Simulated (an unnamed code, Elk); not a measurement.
# Spin–orbit splittings in TiSe2

```
Ti Se
1.0
     3.53600    0.00000    0.00000
    -1.76800    3.06227    0.00000
     0.00000    0.00000    6.00400
Ti Se
1 2
Direct
  0.00000 0.00000 0.00000
  0.33333 0.66667 0.25520
  0.66667 0.33333 0.74480
```

Atoms are numbered in the order listed.

The cell is COD entry 1548816, which may be a prediction rather than a measurement; nothing was relaxed.

Levels of theory: DFT, PBE, all-electron APW+lo, Dirac cores, scalar-relativistic bands (Elk 11.2.3 with local patches); DFT, PBE, all-electron APW+lo, Dirac cores, scalar-relativistic bands with second-variational spin-orbit coupling (Elk 11.2.3 with local patches).

Settings: a Γ-centred 9×9×5 k mesh, Fermi–Dirac smearing of 0.0544 eV, R·Kmax = 8 on the mean sphere radius, lmax = 10, no spin polarisation; the unnamed code's LAPW agrees with Elk's plain run of this crystal in finding no gap (where the two part, Elk's levels and gaps are left out).

Levels between -4 and 3 eV, each run counted from its own valence-band top where it has a gap, else its Fermi level. Scalar levels are listed once for both spins; with the coupling every spinor state is counted. Levels near the edges of the range can cross them.

(1) At Γ (0.000, 0.000, 0.000) the scalar-relativistic levels are -2.31 (×2), 0.18, 0.47 (×2), 0.47 (×2), 0.65. What are they with spin–orbit coupling?

(2) At K (0.333, 0.333, 0.000) the scalar-relativistic levels are -3.95 (×2), -2.58 (×2), -2.38, 1.11, 1.63 (×2), 2.59 (×2). What are they with spin–orbit coupling?

(3) At H (0.333, 0.333, 0.500) the scalar-relativistic levels are -3.81, -3.12, -2.08 (×2), 1.11, 1.26 (×2). What are they with spin–orbit coupling?

## Answers

(1) -2.38 (×2), -2.24 (×2), 0.01 (×2), 0.46 (×2), 0.47 (×2), 0.48 (×2), 0.64 (×2), 0.66 (×2).

(2) -3.88 (×2), -2.61 (×2), -2.57 (×2), -2.35 (×2), 1.11 (×2), 1.61 (×2), 1.66 (×2), 2.58 (×2), 2.59 (×2).

(3) -3.82 (×2), -3.12 (×2), -2.09 (×2), -2.05 (×2), 1.12 (×2), 1.24 (×2), 1.29 (×2).

Wall times with 3 atoms in the input: unnamed code, 90 s on one thread (processor not recorded). The unnamed code was a development build.
